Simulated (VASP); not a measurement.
# MnS (Fm-3m) in VASP: further runs

The runs below take MnS through single point, with PBE.

Everything below comes from runs of VASP 6.6.1. Logs are shortened: lines on timing, memory, paths and dates and some standing lists are left out, and cuts for length are marked.

**1. The structure**

It takes space group Fm-3m (No. 225, cubic). The conventional cell has a = 5.209 Å, b = 5.209 Å, c = 5.209 Å, α = 90.00°, β = 90.00°, γ = 90.00°. Mn (site symmetry m-3m) has 6 S at 2.60 Å as nearest neighbours. Around S (site symmetry m-3m) lie 6 Mn at 2.60 Å.

**2. Single point, PBE**

INCAR

```
ALGO = Normal
EDIFF = 1E-7
ENCUT = 520
GGA = PE
ISIF = 2
ISMEAR = 0
LASPH = True
LCHARG = False
LREAL = False
LWAVE = False
NBANDS = 16
NELM = 100
PREC = Accurate
SIGMA = 0.05
```

KPOINTS

```
k-points
0
Gamma
  12 12 12
```

POSCAR

```
MnS
1.0
    0.0000000000      2.6045000000      2.6045000000
    2.6045000000      0.0000000000      2.6045000000
    2.6045000000      2.6045000000      0.0000000000
Mn S
1 1
Direct
    0.0000000000      0.0000000000      0.0000000000
    0.5000000000      0.5000000000      0.5000000000
```

Potentials or basis: VASP PAW PBE potentials, release 64 (Mn_pv, S).

On the command line:

```bash
$ cat potpaw_PBE.64/Mn_pv/POTCAR potpaw_PBE.64/S/POTCAR > POTCAR
$ mpirun -np 1 vasp_std > vasp.out
```

OUTCAR:

```text
EDIFF = 1E-7
   ENCUT = 520
   GGA = PE
   ISIF = 2
   ISMEAR = 0
   LASPH = True
   LREAL = False
   NELM = 100
   PREC = Accurate

 ion  position               nearest neighbor table
   1  0.000  0.000  0.000-   2 2.60   2 2.60   2 2.60   2 2.60   2 2.60   2 2.60
   2  0.500  0.500  0.500-   1 2.60   1 2.60   1 2.60   1 2.60   1 2.60   1 2.60

  LATTYP: Found a face centered cubic cell.
 ALAT       =     5.2090000000

  Lattice vectors:

 A1 = (   0.0000000000,   2.6045000000,   2.6045000000)
 A2 = (   2.6045000000,   0.0000000000,   2.6045000000)
 A3 = (   2.6045000000,   2.6045000000,   0.0000000000)

Analysis of symmetry for initial positions (statically):
=====================================================================
 Subroutine PRICEL returns:
 Original cell was already a primitive cell.

 Routine SETGRP: Setting up the symmetry group for a
 face centered cubic supercell.

 Subroutine GETGRP returns: Found 48 space group operations
 (whereof 48 operations were pure point group operations)
 out of a pool of 48 trial point group operations.

The static configuration has the point symmetry O_h .

Analysis of symmetry for dynamics (positions and initial velocities):
=====================================================================
 Subroutine PRICEL returns:
 Original cell was already a primitive cell.

 Routine SETGRP: Setting up the symmetry group for a
 face centered cubic supercell.

 Subroutine GETGRP returns: Found 48 space group operations
 (whereof 48 operations were pure point group operations)
 out of a pool of 48 trial point group operations.

The dynamic configuration has the point symmetry O_h .

 Subroutine INISYM returns: Found 48 space group operations
 (whereof 48 operations are pure point group operations),
 and found     1 'primitive' translations

----------------------------------------------------------------------------------------

                                     Primitive cell

  volume of cell :      35.3348

  direct lattice vectors                    reciprocal lattice vectors
     0.000000000  2.604500000  2.604500000    -0.191975427  0.191975427  0.191975427
     2.604500000  0.000000000  2.604500000     0.191975427 -0.191975427  0.191975427
     2.604500000  2.604500000  0.000000000     0.191975427  0.191975427 -0.191975427

  length of vectors
     3.683319223  3.683319223  3.683319223     0.332511194  0.332511194  0.332511194

[... 75 lines left out ...]
   LNONCOLLINEAR =      F non collinear calculations
   LSORBIT =      F    spin-orbit coupling
   LASPH  =      T    aspherical Exc in radial PAW
   ENCUT  =  520.0 eV  38.22 Ry    6.18 a.u.   6.85  6.85  6.85*2*pi/ulx,y,z
   NELM   =    100;   NELMIN=  2; NELMDL= -5     # of ELM steps
   EDIFF  = 0.1E-06   stopping-criterion for ELM
   LREAL  =      F    real-space projection
   EDIFFG = 0.1E-05   stopping-criterion for IOM
   NSW    =      0    number of steps for IOM
   IBRION =     -1    ionic relax: 0-MD 1-quasi-New 2-CG
   NFREE  =      0    steps in history (QN), initial steepest desc. (CG)
   ISIF   =      2    stress and relaxation
   ISYM   =      2    0-nonsym 1-usesym 2-fastsym
   POTIM  = 0.5000    time-step for ionic-motion
   TEBEG  =    0.0;   TEEND  =   0.0 temperature during run
   PSTRESS=    0.0 pullay stress
   NELECT =      19.0000    total number of electrons
   NUPDOWN=      -1.0000    fix difference up-down
   EMIN   =  10.00;   EMAX   =-10.00  energy-range for DOS
   EFERMI =   0.00;   METHOD = LEGACY
   ISMEAR =     0;   SIGMA  =   0.05  broadening in eV -4-tet -1-fermi 0-gaus
   EFERMI_NEDOS =   21; number of points for ismear=-14 and -15
   IALGO  =     38    algorithm
   IMIX   =      4    mixing-type and parameters
     AMIX     =   0.40;   BMIX     =  1.00
     AMIX_MAG =   1.60;   BMIX_MAG =  1.00
  volume/ion in A,a.u.               =      17.67       119.23
  Fermi-wavevector in a.u.,A,eV,Ry     =   1.331246  2.515690 24.112464  1.772216
  Thomas-Fermi vector in A             =   2.460272
   LORBIT       =      0    0 simple, 1 ext, 2 COOP (PROOUT), +10 PAW based schemes
   GGA     = PE    functional components
   LHFCALC =     F    Hartree Fock is set to
   AEXX    =    0.0000 exact exchange contribution
   IVDW    =     0    specifies the selected vdW correction
   LEPSILON=     F    determine dielectric tensor
   LRPA    =     F    only Hartree local field effects (RPA)
 non-spin polarized calculation
 Gauss-broadening in eV      SIGMA  =   0.05
  energy-cutoff  :      520.00
  volume of cell :       35.33
 maximum number of plane-waves:       963
   NGX = 13   NGY = 13   NGZ = 13

 number of electron      18.9999987 magnetization

 Free energy of the ion-electron system (eV)
  ---------------------------------------------------
  ext. energy  EPLUGINS =         0.00000000
  ---------------------------------------------------
  free energy    TOTEN  =       -11.89254801 eV

  energy without entropy =      -11.87420885  energy(sigma->0) =      -11.88337843

 E-fermi :   6.0587     XC(G=0): -10.7290

 val. band max:        6.0568355914   @ k =   0.4167   0.0000   0.0000
 cond. band min:       6.0591574141   @ k =  -0.4167   0.1667   0.0000
 fundamental gap:      0.0023218227
 Fermi energy:         6.0587324576

 k-point     1 :       0.0000    0.0000    0.0000
  band No.  band energies     occupation
      1     -41.7449      2.00000
      2     -41.7449      2.00000
      3     -41.7449      2.00000
      4      -8.2402      2.00000
      5       4.3904      2.00000
      6       4.3904      2.00000
[... 433 lines left out ...]
      3     -41.7466      2.00000
      4      -6.9533      2.00000
      5       0.0766      2.00000
      6       2.0652      2.00000
[... 8 lines left out ...]
     15      13.2694      0.00000
     16      15.0437      0.00000

 [... further k-points ...]
[... 5 lines left out ...]
  --------------------------------------------------------------------------------------
  -------------------------------------------------------------------------------------
  Total       -5.1572877     -5.1572877     -5.1572877     -0.0000000     -0.0000000     -0.0000000
  in kB     -233.8454165   -233.8454165   -233.8454165     -0.0000000     -0.0000000     -0.0000000
  external PRESSURE =    -233.8454165 kB  Pullay stress =       0.0000000 kB

 VOLUME and BASIS-vectors are now :
 -----------------------------------------------------------------------------
  energy-cutoff  :      520.00
  volume of cell :       35.33
      direct lattice vectors                 reciprocal lattice vectors
     0.000000000  2.604500000  2.604500000    -0.191975427  0.191975427  0.191975427
     2.604500000  0.000000000  2.604500000     0.191975427 -0.191975427  0.191975427
     2.604500000  2.604500000  0.000000000     0.191975427  0.191975427 -0.191975427

 POSITION                                       TOTAL-FORCE (eV/Angst)
 -----------------------------------------------------------------------------------
      0.00000      0.00000      0.00000        -0.000000      0.000000      0.000000
      2.60450      2.60450      2.60450         0.000000     -0.000000     -0.000000
 -----------------------------------------------------------------------------------
    total drift:                               -0.000000      0.000000      0.000000

  FREE ENERGIE OF THE ION-ELECTRON SYSTEM (eV)
  ---------------------------------------------------
  free  energy   TOTEN  =       -11.8925480146 eV

  energy  without entropy=      -11.8742088515  energy(sigma->0) =      -11.88337843
```

OSZICAR:

```text
N       E                     dE             d eps       ncg     rms          rms(c)
DAV:   1     0.136534077338E+03    0.13653E+03   -0.10563E+04  2344   0.122E+03
DAV:   2    -0.744517975497E+01   -0.14398E+03   -0.13907E+03  2712   0.319E+02
DAV:   3    -0.133704681456E+02   -0.59253E+01   -0.58483E+01  2760   0.699E+01
DAV:   4    -0.134443532603E+02   -0.73885E-01   -0.73851E-01  2792   0.812E+00
DAV:   5    -0.134458508642E+02   -0.14976E-02   -0.14976E-02  2720   0.120E+00    0.109E+01
DAV:   6    -0.144506717590E+02   -0.10048E+01   -0.18280E+01  2328   0.481E+01    0.177E+01
DAV:   7    -0.119526291681E+02    0.24980E+01   -0.13226E+01  2312   0.382E+01    0.379E+00
DAV:   8    -0.118890299458E+02    0.63599E-01   -0.48120E-01  2336   0.642E+00    0.956E-01
DAV:   9    -0.118918837583E+02   -0.28538E-02   -0.30454E-02  2440   0.179E+00    0.436E-01
DAV:  10    -0.118925002546E+02   -0.61650E-03   -0.12091E-03  2968   0.391E-01    0.190E-01
DAV:  11    -0.118926179302E+02   -0.11768E-03   -0.53394E-04  2968   0.275E-01    0.765E-02
DAV:  12    -0.118925488196E+02    0.69111E-04   -0.17665E-04  2376   0.173E-01    0.149E-02
DAV:  13    -0.118925477445E+02    0.10751E-05   -0.13909E-05  2664   0.313E-02    0.775E-03
DAV:  14    -0.118925479736E+02   -0.22915E-06   -0.96947E-07  2608   0.867E-03    0.503E-03
DAV:  15    -0.118925480146E+02   -0.40972E-07   -0.76831E-08  2000   0.192E-03
   1 F= -.11892548E+02 E0= -.11883378E+02  d E =-.183392E-01
```

stdout:

```text
POSCAR found type information on POSCAR MnS
 POSCAR found :  2 types and       2 ions
 scaLAPACK will be used
 LDA part: xc-table for (Slater+PW92), standard interpolation
 POSCAR, INCAR and KPOINTS ok, starting setup
 FFT: planning ... GRIDC
 FFT: planning ... GRID_SOFT
 FFT: planning ... GRID
 WAVECAR not read
 entering main loop
```

It took 68 s on 1 thread of AMD EPYC 7R43 (Zen 3), shared host; peak memory 0.14 GiB.

Results:

```yaml
Free_energy: -11.8925 eV
Pressure: -23.4 GPa
Band_gap_on_the_k_mesh: none (metal or under the smearing width)
```

Caveat: so large a pressure means that the cell lies far from this level's equilibrium, or that cutoff or potentials fall short; the run has no spin polarisation; semilocal functionals often make such compounds metallic where correlation or magnetic order opens a gap, which also shifts bond lengths. Spin polarisation is off, so any magnetic state and its effect on volume and gap are missing.

**3. Single point, PBE**

This run uses another cell than the first one, of 14.31 Å³/atom, 0.810 times its volume.

INCAR

```
PREC = Accurate
ENCUT = 520
EDIFF = 1E-6
ISMEAR = 0
SIGMA = 0.05
LREAL = False
LASPH = True
NELM = 60
ALGO = Fast
ISIF = 2
LWAVE = False
LCHARG = False
GGA = PE
NBANDS = 16
```

KPOINTS

```
Automatic mesh
0
Gamma
  12 12 12
```

POSCAR

```
MnS
1.0
    0.0000000000      2.4278361185      2.4278361185
    2.4278361185      0.0000000000      2.4278361185
    2.4278361185      2.4278361185      0.0000000000
Mn S
1 1
Direct
    0.0000000000      0.0000000000      0.0000000000
    0.5000000000      0.5000000000      0.5000000000
```

Potentials or basis: VASP PAW PBE potentials, release 64 (Mn_pv, S).

On the command line:

```bash
$ cat potpaw_PBE.64/Mn_pv/POTCAR potpaw_PBE.64/S/POTCAR > POTCAR
$ mpirun -np 1 vasp_std > vasp.out
```

OUTCAR:

```text
PREC = Accurate
   ENCUT = 520
   EDIFF = 1E-6
   ISMEAR = 0
   LREAL = False
   LASPH = True
   NELM = 60
   ISIF = 2
   GGA = PE

 ion  position               nearest neighbor table
   1  0.000  0.000  0.000-   2 2.43   2 2.43   2 2.43   2 2.43   2 2.43   2 2.43
   2  0.500  0.500  0.500-   1 2.43   1 2.43   1 2.43   1 2.43   1 2.43   1 2.43

  LATTYP: Found a face centered cubic cell.
 ALAT       =     4.8556722370

  Lattice vectors:

 A1 = (   0.0000000000,   2.4278361185,   2.4278361185)
 A2 = (   2.4278361185,   0.0000000000,   2.4278361185)
[... 629 lines left out ...]
      5       1.2909      2.00000
      6       3.6467      2.00000
[... 8 lines left out ...]
     15      16.3380      0.00000
     16      19.0509      0.00000

 [... further k-points ...]
[... 5 lines left out ...]
  --------------------------------------------------------------------------------------
  -------------------------------------------------------------------------------------
  Total       -2.2165631     -2.2165631     -2.2165631      0.0000000      0.0000000     -0.0000000
  in kB     -124.0802271   -124.0802271   -124.0802271      0.0000000      0.0000000     -0.0000000
  external PRESSURE =    -124.0802271 kB  Pullay stress =       0.0000000 kB

 VOLUME and BASIS-vectors are now :
 -----------------------------------------------------------------------------
  energy-cutoff  :      520.00
  volume of cell :       28.62
      direct lattice vectors                 reciprocal lattice vectors
     0.000000000  2.427836119  2.427836119    -0.205944708  0.205944708  0.205944708
     2.427836119  0.000000000  2.427836119     0.205944708 -0.205944708  0.205944708
     2.427836119  2.427836119  0.000000000     0.205944708  0.205944708 -0.205944708

 POSITION                                       TOTAL-FORCE (eV/Angst)
 -----------------------------------------------------------------------------------
      0.00000      0.00000      0.00000         0.000000      0.000000     -0.000000
      2.42784      2.42784      2.42784         0.000000     -0.000000      0.000000
 -----------------------------------------------------------------------------------
    total drift:                               -0.000000      0.000000      0.000000

  FREE ENERGIE OF THE ION-ELECTRON SYSTEM (eV)
  ---------------------------------------------------
  free  energy   TOTEN  =       -12.7050531670 eV

  energy  without entropy=      -12.6905841557  energy(sigma->0) =      -12.69781866
```

OSZICAR:

```text
N       E                     dE             d eps       ncg     rms          rms(c)
DAV:   1     0.141030659415E+03    0.14103E+03   -0.10598E+04  2304   0.129E+03
DAV:   2    -0.847910716494E+01   -0.14951E+03   -0.14408E+03  2592   0.334E+02
DAV:   3    -0.141150807417E+02   -0.56360E+01   -0.55724E+01  2800   0.701E+01
DAV:   4    -0.141785053760E+02   -0.63425E-01   -0.63399E-01  2760   0.776E+00
DAV:   5    -0.141796897083E+02   -0.11843E-02   -0.11843E-02  2832   0.107E+00    0.131E+01
RMM:   6    -0.146932780786E+02   -0.51359E+00   -0.11985E+01  2565   0.320E+01    0.144E+01
RMM:   7    -0.127395846854E+02    0.19537E+01   -0.29961E+00  2492   0.159E+01    0.429E+00
RMM:   8    -0.127147052534E+02    0.24879E-01   -0.90951E-02  2644   0.255E+00    0.119E+00
RMM:   9    -0.127045383161E+02    0.10167E-01   -0.25364E-02  2676   0.163E+00    0.195E-01
RMM:  10    -0.127049842376E+02   -0.44592E-03   -0.34625E-03  2718   0.461E-01    0.124E-01
RMM:  11    -0.127050398046E+02   -0.55567E-04   -0.43577E-04  2998   0.181E-01    0.286E-02
RMM:  12    -0.127050514029E+02   -0.11598E-04   -0.12625E-04  3108   0.680E-02    0.216E-02
RMM:  13    -0.127050527943E+02   -0.13914E-05   -0.16111E-05  2526   0.273E-02    0.224E-02
RMM:  14    -0.127050531670E+02   -0.37269E-06   -0.26980E-06  1785   0.144E-02
   1 F= -.12705053E+02 E0= -.12697819E+02  d E =-.144690E-01
```

Wall time 64 s (1 thread of AMD EPYC 7R43 (Zen 3), shared host); peak memory 0.13 GiB.

Results:

* Free energy: -12.7051 eV
* Pressure: -12.4 GPa
* Band gap on the k mesh: none (metal or under the smearing width)

Levels at points of the mesh, in eV from the Fermi level:
| k point | band 5 | band 6 | band 7 | band 8 | band 9 | band 10 | band 11 | band 12 | band 13 | band 14 |
| --- | --- | --- | --- | --- | --- | --- | --- | --- | --- | --- |
| (0.00, 0.00, 0.00) | -1.76 | -1.76 | -1.76 | -1.36 | -1.36 | -1.36 | -1.24 | -1.24 | 4.36 | 10.08 |
| (0.50, 0.00, 0.00) | -7.74 | -4.51 | -4.51 | -0.26 | -0.26 | 0.12 | 2.85 | 2.85 | 3.65 | 6.44 |
| (0.50, 0.50, 0.00) | -6.65 | -3.70 | -3.70 | -2.54 | -0.75 | 0.01 | 0.01 | 0.55 | 2.63 | 7.15 |

Caveat: the run has no spin polarisation; semilocal functionals often make such compounds metallic where correlation or magnetic order opens a gap, which also shifts bond lengths. Spin polarisation is off, so any magnetic state and its effect on volume and gap are missing.
